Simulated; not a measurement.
GdBi:

```
Bi Gd
1.0
     0.00000    3.19415    3.19415
     3.19415    0.00000    3.19415
     3.19415    3.19415    0.00000
Bi Gd
1 1
Cartesian
  3.1941 3.1941 3.1941
  0.0000 0.0000 0.0000
```

The cell is a database's computed one.

Program: an electronic-structure code. Alike in all runs: task band structure; potentials or basis all-electron LAPW, scalar-relativistic; spin collinear, ferromagnetic start; cell as given; k mesh 7 × 7 × 7; cutoff (eV) 200; smearing fermi-dirac 0.05 eV; basis error allowed 0.001 eV/atom.

**Question.** Order these runs on this cell by their pressure, lowest first.
A. level PBEsol
B. level r2SCAN
C. level LDA

**Answer.** C (-3.8 GPa), A (-2.2 GPa), B (-0.2 GPa).

Caveats: an open f shell can end in a state above the lowest.

Not every run made on this cell is shown here.

Time and hardware: 3 timed runs behind this (inputs of 2 atoms) took 24 to 37 s of wall time each, on 2 threads of Arm Neoverse V2. The hosts were shared, so the times are rough. The program was a development build.
